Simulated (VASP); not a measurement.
TaTe4Ir:

```
CELL_PARAMETERS angstrom
3.80805 0.00000 0.00000
0.00000 12.60488 0.00000
0.00000 0.00000 14.09992
ATOMIC_POSITIONS crystal
Ta 0.00000 0.05234 0.00472
Ta 0.50000 0.94766 0.50472
Ta 0.00000 0.26910 0.49037
Ta 0.50000 0.73090 0.99037
Te 0.50000 0.10673 0.13857
Te 0.00000 0.89327 0.63857
Te 0.50000 0.15177 0.60165
Te 0.00000 0.84823 0.10165
Te 0.50000 0.32291 0.35609
Te 0.00000 0.67709 0.85609
Te 0.50000 0.43502 0.90169
Te 0.00000 0.56498 0.40169
Te 0.00000 0.06567 0.39469
Te 0.50000 0.93433 0.89469
Te 0.00000 0.19239 0.86461
Te 0.50000 0.80761 0.36461
Te 0.00000 0.34667 0.09012
Te 0.50000 0.65333 0.59012
Te 0.00000 0.41204 0.62821
Te 0.50000 0.58796 0.12821
Ir 0.00000 0.53452 0.99889
Ir 0.50000 0.46548 0.49889
Ir 0.00000 0.75313 0.49345
Ir 0.50000 0.24687 0.99345
```

The cell comes from a database or a generator and needn't be the stable form of this composition.

| Property | Result |
| --- | --- |
| Program | VASP 6.6.1 |
| Task | relaxation of cell and atoms |
| Functional | PBE |
| Dispersion | D3(BJ) |
| Potentials or basis | VASP PAW PBE potentials, release 64 (Ta_pv, Te, Ir) |
| Cutoff | 600 eV |
| k mesh | 8 × 2 × 2 |
| Occupations | gaussian, width 0.03 eV |
| Spin | no spin polarisation |

At the start: pressure -1.6 GPa; volume 28.20 Å³/atom.

Q: How do energy, volume and symmetry change on relaxing?

A: Over 28 steps the energy falls by 31.9 meV/atom and the volume is 25.24 Å³/atom (-10.5 %); space group Pmn2_1 (No. 31, to 0.05 Å).

The path:
| step | energy change (eV) | largest force (eV/Å) | pressure (GPa) | volume (Å³) |
| --- | --- | --- | --- | --- |
| 1 | 0.0000 | 0.3113 | -1.60 | 676.80 |
| 2 | -0.0861 | 0.7589 | 1.68 | 649.55 |
| 3 | -0.1134 | 0.6064 | 0.55 | 658.30 |
| 4 | -0.2525 | 0.3468 | 0.24 | 650.68 |
| 5 | -0.3088 | 0.3466 | -0.08 | 641.47 |
| 6 | -0.4467 | 0.2101 | -0.21 | 634.00 |
| 7 | -0.5772 | 0.6374 | -0.19 | 618.07 |
| 8 | -0.6966 | 0.3801 | 0.09 | 608.67 |
| 9 | -0.7276 | 0.3268 | 0.54 | 599.34 |
| 10 | -0.7299 | 0.3141 | 0.44 | 601.43 |
| 11 | -0.7449 | 0.2092 | -0.64 | 606.85 |
| 12 | -0.7482 | 0.2385 | -0.33 | 605.23 |
| 13 | -0.7566 | 0.1714 | 0.26 | 603.15 |
| 14 | -0.7577 | 0.1227 | 0.11 | 603.67 |
| 15 | -0.7615 | 0.0648 | 0.01 | 604.75 |
| 16 | -0.7621 | 0.0587 | -0.04 | 605.37 |
| 17 | -0.7641 | 0.0420 | 0.05 | 605.25 |
| 18 | -0.7645 | 0.0487 | 0.10 | 605.18 |
| 19 | -0.7649 | 0.0437 | -0.16 | 606.63 |
| 20 | -0.7652 | 0.0350 | -0.06 | 606.06 |
| 21 | -0.7657 | 0.0186 | -0.01 | 605.84 |
| 22 | -0.7658 | 0.0204 | 0.00 | 605.77 |
| 23 | -0.7658 | 0.0212 | 0.00 | 605.75 |
| 24 | -0.7660 | 0.0125 | 0.01 | 605.73 |
| 25 | -0.7660 | 0.0191 | 0.02 | 605.69 |
| 26 | -0.7661 | 0.0134 | -0.03 | 605.91 |
| 27 | -0.7661 | 0.0124 | -0.04 | 605.95 |
| 28 | -0.7663 | 0.0098 | -0.01 | 605.71 |

Final structure:
```
CELL_PARAMETERS angstrom
3.78446 0.00000 0.00000
0.00000 12.43888 0.00000
0.00000 0.00000 12.86716
ATOMIC_POSITIONS crystal
Ta 0.00000 0.05523 0.00535
Ta 0.50000 0.94478 0.50535
Ta 0.00000 0.27054 0.49083
Ta 0.50000 0.72946 0.99083
Te 0.50000 0.10697 0.15448
Te 0.00000 0.89303 0.65448
Te 0.50000 0.15043 0.61066
Te 0.00000 0.84957 0.11066
Te 0.50000 0.32216 0.34159
Te 0.00000 0.67784 0.84159
Te 0.50000 0.43550 0.89243
Te 0.00000 0.56450 0.39243
Te 0.00000 0.06510 0.38837
Te 0.50000 0.93490 0.88837
Te 0.00000 0.19290 0.84688
Te 0.50000 0.80710 0.34688
Te 0.00000 0.34505 0.09741
Te 0.50000 0.65495 0.59741
Te 0.00000 0.41448 0.64423
Te 0.50000 0.58552 0.14423
Ir 0.00000 0.53651 0.00014
Ir 0.50000 0.46349 0.50014
Ir 0.00000 0.75609 0.49068
Ir 0.50000 0.24391 0.99068
```

Cost: the PBE+D3(BJ) cell relaxation behind this (24 atoms in its input) took 2 h of wall time on 4 MPI ranks of AMD EPYC 9R45 (Zen 5). The command was `mpirun -np 4 vasp_std > vasp.out`. The host was shared with other jobs.
